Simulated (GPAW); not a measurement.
The system is Ir.

```xyz
1
Lattice="0.0000 1.9156 1.9156 1.9156 0.0000 1.9156 1.9156 1.9156 0.0000" Properties=species:S:1:pos:R:3 pbc="T T T"
Ir    0.0000    0.0000    0.0000
```

```yaml
Program: GPAW 26.7.0
Task: relaxation of cell and atoms
Functional: PBEsol
Dispersion: D4
Potentials_or_basis: PAW data sets generated in the run's folder for this functional
Cutoff: 600 eV
Basis: pw
k_mesh: 12 × 12 × 12
Occupations: fermi-dirac, width 0.05 eV
Spin: no spin polarisation
```

At the start: pressure -7.4 GPa; volume 14.06 Å³/atom.

Question: Where does the relaxation end?

Answer: Over 3 steps the energy falls by 6.1 meV/atom and the volume is 13.80 Å³/atom (-1.9 %); space group Fm-3m (No. 225, to 0.05 Å).

Step by step:
```
step  energy change (eV)  largest force (eV/Å)  pressure (GPa)  volume (Å³)
   1              0.0000                0.0000           -7.43        14.06
   2             -0.0047                0.0000            3.64        13.67
   3             -0.0061                0.0000           -0.10        13.80
```

Final structure:
```
Ir
1.0
     0.00000    1.90356    1.90356
     1.90356    0.00000    1.90356
     1.90356    1.90356    0.00000
Ir
1
Direct
  0.00000 0.00000 0.00000
```

Caveat: the real-space grid changes only in steps as the cell moves; pairwise dispersion overbinds metals, which lowers pressure and volume.

The PBEsol+D4 cell relaxation behind this took 20 s of wall time on one thread of AMD EPYC 9R45 (Zen 5). The host was shared with other jobs, which can slow a run.
